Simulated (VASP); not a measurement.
InRh: relaxation of cell and atoms with PBEsol

InRh:

```xyz
2
Lattice="3.2370 0.0000 0.0000 0.0000 3.2370 0.0000 0.0000 0.0000 3.2370" Properties=species:S:1:pos:R:3 pbc="T T T"
In    1.6185    1.6185    1.6185
Rh    0.0000    0.0000    0.0000
```

```
Program                : VASP 6.6.1
Task                   : relaxation of cell and atoms
Functional             : PBEsol
Potentials or basis    : VASP PAW PBE potentials, release 64 (In_d, Rh_pv)
Cutoff                 : 600 eV
k mesh                 : 14 × 14 × 14
Occupations            : gaussian, width 0.1 eV
Spin                   : no spin polarisation
Dipole correction      : no
Further INCAR settings : ALGO = Fast; EDIFF = 1e-06; IBRION = 2; EDIFFG = -0.005; NSW = 70; ISIF = 3
```

```json
{
  "Relaxed volume": "16.24 Å³/atom",
  "Relaxed cell": "a = 3.190 Å, b = 3.190 Å, c = 3.190 Å, α = 90.00°, β = 90.00°, γ = 90.00°",
  "Space group after relaxing (to 0.05 Å)": "Pm-3m (No. 221)",
  "Energy gained by relaxing": "16.3 meV/atom",
  "Ionic steps": "6",
  "Pressure after relaxing": "0.0 GPa",
  "Band gap on the k mesh": "none (metal or under the smearing width)"
}
```

Step by step:
```
step  energy change (eV)  largest force (eV/Å)  pressure (GPa)  volume (Å³)
   1              0.0000                0.0000           -6.88        33.92
   2              0.0440                0.0000           13.07        30.47
   3             -0.0325                0.0000           -0.09        32.49
   4             -0.0325                0.0000            0.06        32.46
   5             -0.0325                0.0000           -0.15        32.49
   6             -0.0325                0.0000            0.01        32.47
```

Final structure:
```
In Rh
1.0
     3.19029    0.00000    0.00000
     0.00000    3.19029    0.00000
     0.00000    0.00000    3.19029
In Rh
1 1
Direct
  0.50000 0.50000 0.50000
  0.00000 0.00000 0.00000
```

Levels at points of the mesh, in eV from the Fermi level:
```csv
k point,band 11,band 12,band 13,band 14,band 15,band 16,band 17,band 18
"(0.00, 0.00, 0.00)",-3.43,-1.24,-1.24,-1.24,4.56,4.56,4.56,11.02
"(0.50, 0.00, 0.00)",-3.45,-2.66,-2.66,-1.36,0.02,10.16,10.81,10.81
"(0.50, 0.50, 0.00)",-2.39,-2.39,-1.81,-1.81,-0.54,2.95,3.63,10.00
"(0.50, 0.50, 0.50)",-4.85,-0.48,-0.48,0.27,4.27,4.27,4.27,5.70
```

It took 2.7 min on 1 thread of Intel(R) Xeon(R) 6975P-C (Granite Rapids) (shared host), peak memory 0.23 GiB.

Caveat: the PAW data sets were made with another functional, which shifts forces and pressure a little.
